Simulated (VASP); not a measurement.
Set up this calculation in VASP 6.6.1, as an ASE script.

- Task: single point
- Functional: RPBE
- Potentials or basis: VASP PAW PBE potentials, release 64 (K_sv, S)
- Cutoff: 520 eV
- k mesh: 6 × 6 × 6
- Occupations: gaussian, width 0.05 eV
- Spin: no spin polarisation
- Further INCAR settings: ALGO = Normal; EDIFF = 1.00e-06

Crystal: K2S.

```
K S
1.0
     0.00000    3.70694    3.70694
     3.70694    0.00000    3.70694
     3.70694    3.70694    0.00000
K S
2 1
Direct
  0.25000 0.25000 0.25000
  0.75000 0.75000 0.75000
  0.00000 0.00000 0.00000
```

The cell is a database's computed one.

The input as run:

run.py

```python
from ase.calculators.vasp import Vasp
from ase.dft.bandgap import bandgap
from ase.spacegroup import crystal

atoms = crystal(
    ['K', 'S'],
    basis=[[0.25, 0.75, 0.75], [0.0, 0.0, 0.0]],
    spacegroup=225,
    setting=1,
    cellpar=[7.41387892, 7.41387892, 7.41387892, 90.0, 90.0, 90.0],
    primitive_cell=True,
)
calc = Vasp(
    directory='calc',
    xc='rpbe',
    pp='PBE',
    setups='materialsproject',
    prec='Accurate',
    encut=520,
    ediff=1e-06,
    ismear=0,
    sigma=0.05,
    lreal=False,
    lasph=True,
    nelm=80,
    algo='Normal',
    isif=2,
    lwave=False,
    lcharg=False,
    kpts=[6, 6, 6],
    gamma=True,
)
atoms.calc = calc

print('energy (eV):', atoms.get_potential_energy())
print('free energy (eV):', atoms.get_potential_energy(force_consistent=True))
print('forces (eV/A):')
print(atoms.get_forces())
print('stress (eV/A^3, Voigt):', atoms.get_stress())
print('Fermi level (eV):', calc.get_fermi_level())
gap, top, bottom = bandgap(calc)
print('band gap (eV):', gap, 'from (spin, k, band)', top, 'to', bottom)
```

Potentials or basis: VASP PAW PBE potentials, release 64 (K_sv, S).

Command:

```bash
$ python run.py
```

It gave:

```yaml
Pressure: 1.6 GPa
Band_gap_on_the_k_mesh: 2.63 eV, indirect (least direct gap 2.82 eV)
```

Caveat: the PAW data sets were made with another functional, which shifts forces and pressure a little.

It took 29 s on 1 thread of Intel(R) Xeon(R) Platinum 8488C (Sapphire Rapids) (shared host), peak memory 0.24 GiB.
